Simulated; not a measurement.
# SnPd₃

```yaml
crystal:
  lattice:
    - [3.96700, 0.00000, 0.00000]
    - [0.00000, 3.96700, 0.00000]
    - [0.00000, 0.00000, 3.96700]
  atoms:
    - { symbol: Sn, position: [0.00000, 0.00000, 0.00000] }
    - { symbol: Pd, position: [0.50000, 0.50000, 0.00000] }
    - { symbol: Pd, position: [0.00000, 0.50000, 0.50000] }
    - { symbol: Pd, position: [0.50000, 0.00000, 0.50000] }
```

Atom numbers follow the list: Sn1, Pd2, Pd3, Pd4.

The cell comes from COD entry 9004160, which wasn't checked; take it as a given geometry.

Spin polarisation is left out, and whether a magnetic state lies lower isn't shown here.

Spin–orbit coupling is left out, though it moves levels of the heavy atoms by tenths of an eV or more.

Methods: DFT, PBE, all-electron LAPW, scalar-relativistic; DFT, PBE, PAW with the program's default frozen-core files, scalar-relativistic.

For LAPW: a Γ-centred 8×8×8 k mesh, Fermi–Dirac smearing of 0.05 eV, basis error target 1 meV/atom, no spin polarisation. PAW takes a cutoff of 420 eV at this cell. The runs share mesh, smearing and spin set-up. Values come from LAPW unless marked.

```json
{"Band gap": "none: bands cross the Fermi level, a metal", "Volume per atom": "15.61 Å³"}
```

(1) Predict this quantity. Bader charges (from the PAW run).

(2) Give the computed value. Löwdin charges (with 0.76 e of the cell spilling out of the atomic basis, so their sizes and signs hang on that basis).

(3) Give the computed value. Density of states at the Fermi level (0.2 eV bin).

(4) Give the computed value. Pressure at this cell.

Answers

(1) Sn1 +0.89, Pd2 -0.30 e.

(2) Sn1 -1.03, Pd2 0.60 e.

(3) 0.27 states/eV per cell.

(4) 9.35 GPa.

Cost: of two timed runs behind this (inputs of 4 atoms), the shorter needed 31 s of wall time and the longer 1.9 min, on one thread of Arm Neoverse V1. Launch command: `dft run input.yaml --threads 1 --pin off --max-ram 4096MiB --backend cpu --events-out ev --progress --plain --runs-dir out`. The hosts were shared, and the program was a development build.
